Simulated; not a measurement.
How much do the gradients of Ba2SiS4 depend on the method?

Cell: a Materials Project structure (computed, not necessarily an observed phase), atoms as given.

```
Ba Si S
1.0
     8.98362    0.00000    0.00000
     0.00000    6.82315    0.00000
     0.00000    0.00000   12.25510
Ba Si S
8 4 16
Direct
  0.48197 0.25000 0.82786
  0.51803 0.75000 0.17214
  0.98197 0.25000 0.67214
  0.01803 0.75000 0.32786
  0.13184 0.25000 0.08235
  0.86816 0.75000 0.91765
  0.63184 0.25000 0.41765
  0.36816 0.75000 0.58235
  0.23061 0.25000 0.42380
  0.73061 0.25000 0.07620
  0.26939 0.75000 0.92380
  0.76939 0.75000 0.57620
  0.82252 0.99689 0.14778
  0.17748 0.49689 0.85222
  0.32252 0.50311 0.35222
  0.67748 0.00311 0.64778
  0.32252 0.99689 0.35222
  0.17748 0.00311 0.85222
  0.67748 0.49689 0.64778
  0.82252 0.50311 0.14778
  0.00330 0.75000 0.59378
  0.99670 0.25000 0.40622
  0.50330 0.75000 0.90622
  0.49670 0.25000 0.09378
  0.69008 0.75000 0.41266
  0.30992 0.25000 0.58734
  0.19008 0.75000 0.08734
  0.80992 0.25000 0.91266
```

Atoms are numbered from 1 in the order listed; like atoms form one site, named after its first atom.

First run. The numbers come from a DFT calculation (PBE, plane waves and PAW, scalar-relativistic, 420 eV cutoff, Γ-centred 3×4×3 k-points, Fermi–Dirac smearing 0.02 eV).

```
site  atom  V_zz (10²¹ V/m²)     η
 Ba1     1             -6.92  0.22
 Ba5     5              4.56  0.29
  Si     9              0.63  0.49
 S13    13              8.64  0.11
 S21    21             10.10  0.06
 S25    25              9.22  0.05
```

Second run. The same atoms and settings, except that the functional is r2SCAN and the cutoff is 500 eV.

Problem. Given the first result, estimate the second.

Solution. 

```tsv
site	atom	V_zz	η	change of V_zz
Ba1	1	-7.30	0.27	-0.38
Ba5	5	4.89	0.22	+0.33
Si	9	0.65	0.50	+0.02
S13	13	8.68	0.08	+0.04
S21	21	10.03	0.05	-0.07
S25	25	9.29	0.06	+0.07
```

The largest change of V_zz is on Ba1, from -6.92 to -7.30. In per cent, |V_zz| changes by +5 to +7 on Ba, +4 on Si, -1 to +1 on S (all sites that start above 0.5).

Without spin–orbit coupling (the program notes it for Ba) the gradients can shift by some per cent, and by up to a factor of two, as the program warns.
For the first run: The largest force is 0.3 eV/Å, so the atoms aren't at the calculated equilibrium and relaxing them would move these values.

Of two timed runs behind this (inputs of 28 atoms), the shorter needed 2.3 min of wall time and the longer 4.6 min, on one thread of Arm Neoverse V1. Launch command: `dft run input.yaml --threads 1 --pin off --max-ram 2560MiB --backend cpu --events-out ev --progress --plain --runs-dir out`. The hosts were shared, and the program was a development build.
